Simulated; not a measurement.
**Convergence test, CuO**

The calculation used DFT r2SCAN, scalar-relativistic, plane waves, PAW.

```cif
data_structure
_symmetry_space_group_name_H-M 'P 1'
_symmetry_Int_Tables_number 1
_cell_length_a 2.9329
_cell_length_b 2.9329
_cell_length_c 5.1559
_cell_angle_alpha 90.000
_cell_angle_beta 90.000
_cell_angle_gamma 94.493
_cell_volume 44.21
loop_
_atom_site_label
_atom_site_type_symbol
_atom_site_fract_x
_atom_site_fract_y
_atom_site_fract_z
_atom_site_occupancy
Cu1 Cu 0.00000 0.50000 0.00000 1
Cu2 Cu 0.50000 0.00000 0.50000 1
O1 O 0.50000 0.50000 0.25000 1
O2 O 0.50000 0.50000 0.75000 1
```

The plane-wave cutoff is 500 eV, the occupation rule is Gaussian smearing, 0.1 eV and the list of starting moments (μB, in atom order) is 0.69 0.69 0.36 0.36. The check for lower electronic states after the SCF is asked for but not made.

The atoms stay fixed while the k-point mesh is varied. ΔE is the energy extrapolated to zero smearing, less that of the reference run (14×14×8). The cell isn't necessarily relaxed at this level. The meshes are Γ-centred. Pressure is positive in compression.

Times are rough; the reference took 5.5 min on 1 thread of Intel(R) Xeon(R) Processor @ 2.50GHz (Skylake/Cascade Lake) (shared host), peak memory 0.98 GiB.

**Question.** Tried: 2×2×2, 4×4×2, 4×4×4, 6×6×4, 8×8×4, 8×8×6, 10×10×6, 12×12×8, 14×14×8. From which k-point mesh on does the energy per atom stay within 100, 10 and 1 meV of the reference?

**Answer.** 4×4×2 for 100 meV, 6×6×4 for 10 meV, 6×6×4 for 1 meV. The reference itself isn't shown to be converged.

| mesh | ΔE (meV/atom) | P (GPa) | cell moment (μB) | irreducible points | wall time (s) |
| --- | --- | --- | --- | --- | --- |
| 2×2×2 | 124 | -1.00 | 1.75 | 6 | 14 |
| 4×4×2 | 7.70 | -5.02 | 0.00 | 14 | 55 |
| 4×4×4 | 16.2 | -4.98 | 0.00 | 21 | 71 |
| 6×6×4 | -0.03 | -4.08 | 1.88 | 39 | 49 |
| 8×8×4 | -0.31 | -4.09 | 1.88 | 63 | 66 |
| 8×8×6 | 0.04 | -4.09 | 1.88 | 84 | 84 |
| 10×10×6 | 0.09 | -4.07 | 1.90 | 124 | 150 |
| 12×12×8 | 0.04 | -4.09 | 1.88 | 215 | 230 |
| 14×14×8 | 0.00 | -4.09 | 1.89 | 285 | 330 |

The check for lower electronic states wasn't made in the runs 2×2×2, 4×4×2, 4×4×4, 6×6×4, 8×8×4, 8×8×6, 10×10×6, 12×12×8, 14×14×8.

This form isn't the usual stable structure of the compound.

1 further run of this set didn't finish or converge.